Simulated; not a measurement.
ThSi2:

```
Th Si
1.0
     3.98500    0.00000    0.00000
    -1.99250    3.45111    0.00000
     0.00000    0.00000    4.22000
Th Si
1 2
Direct
  0.00000 0.00000 0.00000
  0.66667 0.33333 0.50000
  0.33333 0.66667 0.50000
```

| Quantity | Value |
| --- | --- |
| Program | unnamed code |
| Task | relaxation of cell and atoms |
| Functional | r2SCAN |
| Potentials or basis | built-in PAW |
| Cutoff | 500 eV (not typed: the program's choice for these potentials) |
| k mesh | 8 × 8 × 6 |
| Occupations | fermi-dirac, width 0.05 eV |
| Spin | no spin polarisation |

At the start: volume 19.35 Å³/atom.

Problem. Where does the relaxation end?

Solution. It ends after 5 steps and the volume is 20.41 Å³/atom (+5.5 %); space group P6/mmm (No. 191, to 0.05 Å).

Step by step:
```
step  energy change (eV)  largest force (eV/Å)  volume (Å³)
   1              0.0000                0.0000        58.04
   2             -0.0603                0.0000        62.03
   3             -0.0931                0.0000        61.20
   4             -0.0932                0.0000        61.23
   5             -0.0938                0.0000        61.23
```

Final structure:
```yaml
crystal:
  lattice:
    - [4.11514, 0.00000, 0.00000]
    - [-2.05757, 3.56382, 0.00000]
    - [0.00000, 0.00000, 4.17494]
  atoms:
    - { symbol: Th, position: [0.00000, 0.00000, 0.00000] }
    - { symbol: Si, position: [0.66667, 0.33333, 0.50000] }
    - { symbol: Si, position: [0.33333, 0.66667, 0.50000] }
```

Caveat: the magnetic or orbital state may not be the lowest; the plane-wave basis is chosen anew once the cell has moved, so the energies of steps on either side of that aren't comparable; the PAW data sets come from PBE, with cores solved anew for the run's functional, which leaves a small shift of forces and pressure.

The r2SCAN cell relaxation behind this (3 atoms in its input) took 20 s of wall time on 2 threads of Intel Xeon Platinum 8259CL (Skylake/Cascade Lake), with a peak memory of 0.6 GiB. Launch command: `dft run input.yaml --threads 2 --pin off --max-ram 5632MiB --backend cpu --events-out ev --progress --plain --runs-dir out`. The host was shared with other jobs. The program was a development build.
